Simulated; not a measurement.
TlI (space group Pm-3m) relaxed with several functionals (plane waves to 420 eV, scalar-relativistic PAW, no spin-orbit coupling, symmetry kept). The database cell has 36.99 Å³/atom; its temperature or method isn't stated, so the comparison with it is no error of the functional. No moments.

```csv
functional,conventional cell,V (Å³/atom),against the database cell (%),gap on mesh (eV),largest moment (μB)
PBE+D3(BJ),"a = 4.196 Å, b = 4.196 Å, c = 4.196 Å, α = 90.00°, β = 90.00°, γ = 90.00°",36.94,-0.2,1.61,0.00
PBEsol,"a = 4.135 Å, b = 4.135 Å, c = 4.135 Å, α = 90.00°, β = 90.00°, γ = 90.00°",35.35,-4.4,1.35,0.00
PBE,"a = 4.286 Å, b = 4.286 Å, c = 4.286 Å, α = 90.00°, β = 90.00°, γ = 90.00°",39.37,6.4,1.82,0.00
```

 An atom lies near a switch of its D3 coefficient C6 between reference coordination numbers, so the dispersion energy changes steeply there and can make or shift the minimum.

Wall time of the runs with 2 atoms in the input, where recorded: PBE+D3(BJ) cell relaxation, 5.8 s; PBEsol cell relaxation, 8.2 s; PBE cell relaxation, 10 s. They ran on one thread of Arm Neoverse V1. Each time covers all that its run computed. The hosts were shared, and the program was a development build.
